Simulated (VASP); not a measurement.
Runs of VASP 6.6.1 on NiO2. It takes space group P-3m1 (No. 164, trigonal). The conventional cell has a = 2.799 Å, b = 2.799 Å, c = 4.618 Å, α = 90.00°, β = 90.00°, γ = 120.00°. Ni (site symmetry -3m) has 6 O at 1.88 Å as nearest neighbours. O (site symmetry 3m) is surrounded by 3 Ni at 1.88 Å. The cell comes from a database or a generator and needn't be the stable form of this composition.

```csv
level,potentials or basis,further INCAR settings,other keys,gap on the mesh (eV),pressure (GPa),moment (μB),largest force (eV/Å)
AM05,"VASP PAW PBE potentials, release 64 (Ni, O)",ALGO = Fast; EDIFF = 1e-06,-,(c),-,0.00,-
revPBE,"VASP PAW PBE potentials, release 64 (Ni, O)",ALGO = Fast; EDIFF = 1e-06,-,1.03,-,0.00,-
RPBE,"VASP PAW PBE potentials, release 64 (Ni, O)",ALGO = Fast; EDIFF = 1e-06,-,1.04,-,0.00,-
SCAN,"VASP PAW PBE potentials, release 64 (Ni, O)",ALGO = Normal; EDIFF = 1e-06,-,1.59,(d),0.00,0.36
TPSS,"VASP PAW PBE potentials, release 64 (Ni, O)",ALGO = Normal; EDIFF = 1e-06,-,1.17,(b),0.00,0.01
BLYP,"VASP PAW PBE potentials, release 64 (Ni, O)",ALGO = Fast; EDIFF = 1e-06,-,1.05,-,0.00,-
LDA,"VASP PAW LDA potentials, release 64 (Ni, O)",ALGO = Conjugate; EDIFF = 1e-08,EDIFF = 1e-08; ALGO = Conjugate,0.86,-10.5,0.00,0.80
PBEsol,"VASP PAW PBE potentials, release 64 (Ni, O)",ALGO = Fast; EDIFF = 1e-06,-,(a),-,0.00,-
```

Alike in all rows: task band structure; spin collinear, ferromagnetic start; cell as given; k mesh 8 × 8 × 5; cutoff (eV) 520; smearing fermi-dirac 0.05 eV.

Question: Fill in the values left out.

Answer: (a) 0.93; (b) 2.2; (c) 0.92; (d) -5.5.

Caveats: the PAW data sets were made with another functional, which shifts forces and pressure a little (some runs).

A k mesh can miss the band edges.

Run times: 8 timed runs behind this (inputs of 3 atoms) took 54 s to 4.1 min of wall time each (median 61 s), on one MPI rank of Intel Xeon Platinum 8488C (Sapphire Rapids). For example: PBEsol band structure, 54 s; RPBE band structure, 56 s; AM05 band structure, 56 s; BLYP band structure, 65 s; SCAN band structure, 2.8 min; TPSS band structure, 4.1 min. Launch command: `mpirun -np 1 vasp_std > vasp.out`. This isn't a like-for-like benchmark. The hosts were shared with other jobs, which can slow a run.
